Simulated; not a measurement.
# CdCu2GeSe4: a prediction, then the measurements

Method: DFT PBEsol, scalar-relativistic, plane waves, PAW.

Cutoff 420 eV; k points 10×10×10 on the computed 8-atom cell (Γ-centred); Gaussian smearing, width 0.10 eV; no spin polarisation.

Relaxed structure, symmetry kept:

```xyz
8
Lattice="-2.8651 2.8651 5.5113 2.8651 -2.8651 5.5113 2.8651 2.8651 -5.5113" Properties=species:S:1:pos:R:3 pbc="T T T"
Cd    0.0000    0.0000    0.0000
Cu    2.8651    0.0000    2.7556
Cu    0.0000    2.8651    2.7556
Ge    0.0000    0.0000    5.5113
Se    1.5311    1.5311    1.5102
Se   -1.3340    1.3340    4.0010
Se    1.3340    1.3340    7.0215
Se    1.3340   -1.3340    4.0010
```

| Property | Result |
| --- | --- |
| Space group | I-42m (No. 121) |
| Volume per atom | 22.62 Å³ |
| Formation energy from the elements' standard states (uncorrected) | -0.316 eV/atom |
| Kohn–Sham band gap | zero, with almost no states at the Fermi level |
| Density of states at the Fermi level | 0.00 states/eV per cell (so small that it hangs on the mesh: a semimetal, or crossings between mesh points) |
| Löwdin character within 0.5 eV of the Fermi level | Se 4p 54 %, Cu 3d 33 % |
| Bader charges (e) | Cd (1 in the cell) 0.67, Cu (2 in the cell) 0.33, Ge (1 in the cell) 0.86, Se (4 in the cell) -0.55 |

A ferromagnetic start lost its moments in a first run, so spin was left out; other magnetic orders weren't tried.

**What was measured.**

“Specific features of band structure and optical anisotropy of Cu2CdGeSe4 quaternary compounds”, 2013, arxiv:1311.6753 quotes, for a bulk crystal of CdCu2GeSe4: lattice constant a 5.7482 ± 0.0002 Å; lattice constant c 11.0533 ± 0.0003 Å.

Measured lattice constant a of CdCu2GeSe4: 5.7482 Å (quoted in the paper above). This calculation gives 5.730 Å (-0.3 %). Against the measured lattice constant c of CdCu2GeSe4, 11.0533 Å (quoted in the paper above), the calculated 11.023 Å is off by -0.3 %. The calculation is for 0 K without zero-point motion.

Cost: 1 run of about 14 core-minutes, on Intel Xeon Platinum 8259CL (Skylake/Cascade Lake) (shared hosts).